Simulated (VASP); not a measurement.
Set up this calculation in VASP 6.6.1, as the native input.

```yaml
Task: relaxation of cell and atoms
Functional: LDA
Potentials_or_basis: VASP PAW LDA potentials, release 64 (La, Si)
Cutoff: 600 eV
k_mesh: 12 × 12 × 12
Occupations: gaussian, width 0.1 eV
Spin: no spin polarisation
Further_INCAR_settings: ALGO = Normal; EDIFF = 1e-07; IBRION = 2; EDIFFG = -0.005; NSW = 90; ISIF = 3
```

The structure of LaSi2 lies in POSCAR:

```
LaSi2
1.0
   -2.1941717600      2.1941717600      6.8050840900
    2.1941717600     -2.1941717600      6.8050840900
    2.1941717600      2.1941717600     -6.8050840900
La Si
2 4
Direct
    0.5000000000      0.5000000000      0.0000000000
    0.2500000000      0.7500000000      0.5000000000
    0.8357673200      0.3357673200      0.5000000000
    0.0857673200      0.0857673200      0.0000000000
    0.6642326800      0.1642326800      0.5000000000
    0.9142326800      0.9142326800      0.0000000000
```

The cell is a database's computed one.

These files were run (other wordings do the same):

INCAR

```
  PREC = Accurate
  ENCUT = 600
  EDIFF = 1E-7
  ISMEAR = 0
  SIGMA = 0.1
  LREAL = False
  LASPH = True
  NELM = 100
  ALGO = Normal
  ISIF = 3
  LWAVE = False
  LCHARG = False
  GGA = CA
  IBRION = 2
  NSW = 90
  EDIFFG = -0.005
```

KPOINTS

```
regular mesh
0
Gamma
  12 12 12
```

Potentials or basis: VASP PAW LDA potentials, release 64 (La, Si).

Command:

```sh
$ cat potpaw_LDA.64/La/POTCAR potpaw_LDA.64/Si/POTCAR > POTCAR
$ mpirun -np 1 vasp_std > vasp.out
```

Results of the run:

```yaml
Relaxed_volume: 20.59 Å³/atom
Relaxed_cell: a = 7.512 Å, b = 7.512 Å, c = 7.512 Å, α = 147.26°, β = 147.26°, γ = 46.98°
Space_group_after_relaxing_to_0.05_Å: I4_1/amd (No. 141)
Energy_gained_by_relaxing: 20.7 meV/atom
Ionic_steps: 10
Pressure_after_relaxing: 0.0 GPa
Band_gap_on_the_k_mesh: none (metal or under the smearing width)
```

Wall time 2.7 h on 1 thread of Intel(R) Xeon(R) Platinum 8175M CPU @ 2.50GHz (Skylake/Cascade Lake) (shared host), peak memory 0.88 GiB.
